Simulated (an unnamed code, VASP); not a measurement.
# Hf3N4: VASP beside the unnamed code

```
CELL_PARAMETERS angstrom
3.18308 0.00000 0.00000
-1.59154 2.75663 0.00000
0.00000 0.00000 24.79692
ATOMIC_POSITIONS crystal
N 0.33333 0.66667 0.34278
N 0.00000 0.00000 0.44759
N 0.66667 0.33333 0.54856
N 0.33333 0.66667 0.64628
Hf 0.66667 0.33333 0.39519
Hf 0.33333 0.66667 0.50060
Hf 0.00000 0.00000 0.61445
```

Alike in both runs: functional PBEsol; k mesh 9 × 9 × 1; occupations gaussian, width 0.1 eV; no spin polarisation.

The unnamed code relaxed the structure, and its values are those at the end. VASP's run is a single point on that final structure, the one shown.

|  | VASP | unnamed code |
| --- | --- | --- |
| version | VASP 6.6.1 | unnamed code |
| potentials or method | VASP PAW PBE potentials, release 64 (N, Hf_pv) | scalar-relativistic, plane waves, PAW |
| plane-wave cutoff (eV) | 520 | 420 |
| valence electrons in the cell | 50 | 98 |

|  | VASP | unnamed code | unnamed code less VASP |
| --- | --- | --- | --- |
| gap on the k mesh at the Fermi level (eV) | none | none | - |
| rms of the force components (eV/Å) | 1.990 | 1.983 | -0.0075 |

A gap of «none» marks a metal or a gap that the smearing closes. The functional is the same, so the differences come from potentials, cutoffs and numerics. The two sets of potentials don't hold the same shells in valence. The unnamed code warned: «xc_potential_rough_in_thin_density».

Caveats: the PAW data sets were made with another functional, which shifts forces and pressure a little (VASP). Spin-orbit coupling is left out, which matters for the levels of Hf.

How long it took:

|  | VASP | unnamed code |
| --- | --- | --- |
| wall time | not given | 71 s |
| run on | 1 core | 2 threads |
| processor | Intel Xeon Platinum 8259CL (Skylake/Cascade Lake) | Arm Neoverse V2 |
| launch command | `mpirun -np 1 vasp_std > vasp.out` | `dft run input.yaml --threads 2 --pin off --max-ram 5120MiB --backend cpu --events-out ev --progress --plain --runs-dir out` |

Each time is that of a single run on a shared host, so it is rough. The unnamed code's time covers its whole relaxation, of 7 steps. The unnamed code was a development build.
